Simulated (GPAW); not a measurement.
Zn:

```xyz
1
Lattice="0.0000 1.9648 1.9648 1.9648 0.0000 1.9648 1.9648 1.9648 0.0000" Properties=species:S:1:pos:R:3 pbc="T T T"
Zn    0.0000    0.0000    0.0000
```

This isn't the form of Zn at room conditions, which is hcp.

```yaml
Program: GPAW 26.7.0
Task: relaxation of cell and atoms
Functional: LDA
Potentials_or_basis: the program's PAW data sets (release 1.2.1) made for this functional
Cutoff: 600 eV
Basis: pw
k_mesh: 10 × 10 × 10
Occupations: fermi-dirac, width 0.05 eV
Spin: no spin polarisation
```

At the start: pressure -9.0 GPa; volume 15.17 Å³/atom.

Q: Where does the relaxation end?

A: Over 5 steps the energy falls by 58.0 meV/atom and the volume is 13.39 Å³/atom (-11.7 %); space group Fm-3m (No. 225, to 0.05 Å).

The path:
```tsv
step	energy change (eV)	largest force (eV/Å)	pressure (GPa)	volume (Å³)
1	0.0000	0.0000	-9.02	15.17
2	-0.0277	0.0000	-7.06	14.62
3	-0.0556	0.0000	2.67	13.07
4	-0.0579	0.0000	-0.42	13.44
5	-0.0580	0.0000	-0.02	13.39
```

Final structure:
```xyz
1
Lattice="0.0000 1.8847 1.8847 1.8847 0.0000 1.8847 1.8847 1.8847 0.0000" Properties=species:S:1:pos:R:3 pbc="T T T"
Zn    0.0000    0.0000    0.0000
```

Caveat: the real-space grid changes only in steps as the cell moves.

Time and hardware: the LDA cell relaxation behind this took 22 s (wall time) on one thread of Arm Neoverse V2. The host was shared with other jobs.
